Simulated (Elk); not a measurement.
Runs of Elk 11.2.3 (patched build) on RbBr. The structure is cubic, space group Fm-3m (No. 225). The conventional cell has a = 6.854 Å, b = 6.854 Å, c = 6.854 Å, α = 90.00°, β = 90.00°, γ = 90.00°. Around Rb (site symmetry m-3m) lie 6 Br at 3.43 Å. Br (site symmetry m-3m) has 6 Rb at 3.43 Å as nearest neighbours. 

```tsv
task	level	potentials or basis	band path	tasks	gmaxvr	lmaxapw	mixtype	rgkmax	gap on the mesh (eV)
band structure	TB-mBJ	APW+lo	G-X-W-K-G-L-U-W-L-K	[0, 21]	14	9	1	8	6.83
band structure	PBEsol	APW+lo	G-X-W-K-G-L-U-W-L-K	[0, 21]	14	9	-	8	4.23
band structure	LDA	APW+lo	G-X-W-K-G-L-U-W-L-K	[0, 21]	14	9	-	8	(a)
single point	PBEsol	APW+lo converged	-	[0, 33, 43, 53]	20	10	-	10	4.22
```

Alike in all rows: no spin polarisation; cell as given; k mesh 7 × 7 × 7; smearing fermi-dirac 0.05 eV.

Fill in the values left out.

(a) 3.95.

Caveats: this is a model potential without an energy functional, so only levels have meaning (some runs); an odd mesh through Γ misses points on the zone boundary, where band edges often lie (some runs).

A k mesh can miss the band edges, and the runs leave out spin-orbit coupling on Br, Rb.

Runs at the PBE level aren't shown here.

Wall-clock times with 2 atoms in the input: LDA band structure, 7.7 s on 2 threads; PBEsol band structure, 8.7 s on 2 threads; PBEsol single point, 29 s on 4 threads; TB-mBJ band structure, 35 s on 2 threads. They ran on AMD EPYC 9R45 (Zen 5) or Intel Xeon Platinum 8488C (Sapphire Rapids). Each time covers all that its run computed. The hosts were shared, so the times are rough.
